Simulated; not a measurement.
## Spin–orbit splittings in LuAs

```yaml
crystal:
  lattice:
    - [0.00000, 2.83819, 2.83819]
    - [2.83819, 0.00000, 2.83819]
    - [2.83819, 2.83819, 0.00000]
  atoms:
    - { symbol: Lu, position: [0.50000, 0.50000, 0.50000] }
    - { symbol: As, position: [0.00000, 0.00000, 0.00000] }
```

Atom numbers follow the list: Lu1, As2.

Structure from Materials Project entry mp-2017 (possibly hypothetical), not relaxed further.

All numbers are computed: DFT, PBE, all-electron LAPW, scalar-relativistic; DFT, PBE, all-electron LAPW, Dirac equation with spin-orbit coupling.

The runs use a Γ-centred 10×10×10 k mesh, Fermi–Dirac smearing of 0.08 eV, basis error target 0.5 meV/atom, no spin polarisation.

Levels between -8 and 3 eV, each run counted from its own valence-band top where it has a gap, else its Fermi level. Scalar levels are listed once for both spins; with the coupling every spinor state is counted. Levels near the edges of the range can cross them.

Q: At Γ (0.000, 0.000, 0.000) the scalar-relativistic levels are -4.92 (×3), -4.89, -4.84 (×3), 0.59 (×3), 1.50 (×3), 2.39 (×2). What are they with spin–orbit coupling?

A: -5.65 (×4), -5.63 (×2), -4.20 (×2), -4.12 (×4), -4.12 (×2), 0.27 (×2), 0.74 (×4), 1.42 (×4), 1.60 (×2), 2.41 (×4).

Q: At X (0.500, 0.000, 0.500) the scalar-relativistic levels are -4.90 (×2), -4.87, -4.86 (×3), -4.85, -3.33, -0.91 (×2), -0.54, 2.85. What are they with spin–orbit coupling?

A: -5.65 (×2), -5.63 (×4), -4.18 (×2), -4.12 (×2), -4.11 (×4), -3.36 (×2), -1.12 (×2), -0.71 (×2), -0.55 (×2), 2.85 (×2).

Run times: of two timed runs behind this (inputs of 2 atoms), the shorter took 26 s of wall time and the longer 5.3 min, on one thread (processor not recorded). The program was a development build.
